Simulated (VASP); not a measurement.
Write the native input for VASP 6.6.1 that does the following.

```yaml
Task: relaxation of cell and atoms
Functional: PBEsol
Dispersion: rVV10
Potentials_or_basis: VASP PAW PBE potentials, release 64 (Sb, Mg)
Cutoff: 600 eV
k_mesh: 7 × 7 × 4
Occupations: fermi-dirac, width 0.05 eV
Spin: no spin polarisation
Further_INCAR_settings: ALGO = Normal; EDIFF = 1e-07; IBRION = 2; EDIFFG = -0.02; NSW = 40; ISIF = 3
```

The structure of Mg3Sb2 lies in POSCAR:

```
Mg3Sb2
1.0
    4.5820000000      0.0000000000      0.0000000000
   -2.2910000000      3.9681284001      0.0000000000
    0.0000000000      0.0000000000      7.2440000000
Sb Mg
2 3
Direct
    0.6666666667      0.3333333333      0.7650000000
    0.3333333333      0.6666666667      0.2350000000
    0.0000000000      0.0000000000      0.0000000000
    0.6666666667      0.3333333333      0.3700000000
    0.3333333333      0.6666666667      0.6300000000
```

The input as run:

INCAR

```
  PREC = Accurate
  ENCUT = 600
  EDIFF = 1E-7
  ISMEAR = -1
  SIGMA = 0.05
  LREAL = F
  LASPH = T
  NELM = 100
  ALGO = Normal
  ISIF = 3
  LWAVE = F
  LCHARG = F
  GGA = PS
  LUSE_VDW = T
  IVDW_NL = 2
  BPARAM = 20.0
  CPARAM = 0.0093
  IBRION = 2
  NSW = 40
  EDIFFG = -0.02
```

KPOINTS

```
regular mesh
0
Gamma
  7 7 4
```

Potentials or basis: VASP PAW PBE potentials, release 64 (Sb, Mg).

Command:

```sh
$ cat potpaw_PBE.64/Sb/POTCAR potpaw_PBE.64/Mg/POTCAR > POTCAR
$ mpirun -np 1 vasp_std > vasp.out
```

It gave:

- Relaxed volume: 25.71 Å³/atom
- Relaxed cell: a = 4.549 Å, b = 4.549 Å, c = 7.173 Å, α = 90.00°, β = 90.00°, γ = 120.00°
- Space group after relaxing (to 0.05 Å): P-3m1 (No. 164)
- Energy gained by relaxing: 9.7 meV/atom
- Ionic steps: 6
- Pressure after relaxing: 0.0 GPa
- Largest force after relaxing: 0.008 eV/Å
- Band gap on the k mesh: 0.18 eV, indirect (least direct gap 1.09 eV)

Caveat: the PAW data sets were made with another functional, which shifts forces and pressure a little; spin-orbit coupling is left out, which moves the levels of the heavy elements; an odd mesh through Γ misses points on the zone boundary, where band edges often lie.

Run time: 12 min on 1 thread of Intel(R) Xeon(R) Platinum 8559C (Emerald Rapids) (shared host), peak memory 0.66 GiB.
